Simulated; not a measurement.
## LaHg: convergence with scf exx energy threshold

Input of the first run (scf exx energy threshold 0.01); the others differ in this setting and in those tied to it:

input.yaml

```yaml
crystal:
  lattice:
    - [3.864, 0.0, 0.0]
    - [0.0, 3.864, 0.0]
    - [0.0, 0.0, 3.864]
  atoms:
    - { symbol: Hg, position: [0.0, 0.0, 0.0] }
    - { symbol: La, position: [0.5, 0.5, 0.5] }
hamiltonian:
  xc: pbe0
  pseudopotentials: { kind: paw }
kpoints:
  mp_grid: { grid: [4, 4, 4] }
scf:
  occupations: { method: methfessel_paxton, width: 0.05 }
  exx: { energy_threshold: 0.01 }
output:
  forces: true
  stress: true
  eigenvalues: true
```

Potentials or basis: built-in PAW.

Command:

```bash
$ dft run input.yaml --threads 2 --pin off --max-ram 5632MiB --backend cpu --events-out ev --progress --plain --runs-dir out
```

Hardware: 2 threads of Arm Neoverse V1, with other jobs on the host.

| scf exx energy threshold | energy less the tightest run, at zero smearing (meV/atom) | SCF cycles | CPU time (s) | peak memory (GiB) |
| --- | --- | --- | --- | --- |
| 0.01 | 0.00 | 28 | 34 | 0.89 |
| 0.001 | 0.00 | 23 | 33 | 0.88 |
| 0.0001 | 0.00 | 24 | 33 | 0.89 |
| 1e-05 | 0.00 | 24 | 33 | 0.89 |
| 1e-06 | 0.00 | 28 | 36 | 0.89 |
| 1e-07 | 0.00 | 30 | 36 | 0.89 |

Against the tightest run, the energy stays within 1 meV/atom from 0.01 on. The tightest run that finished is the yardstick and may itself not be fully converged.

Caveat, for the tightest run too: the k mesh is coarse (spacing up to 0.41 Å⁻¹), so the values aren't converged, least of all with exact exchange; the magnetic or orbital state may not be the lowest. Spin-orbit coupling is left out, which matters for the levels of Hg, La.
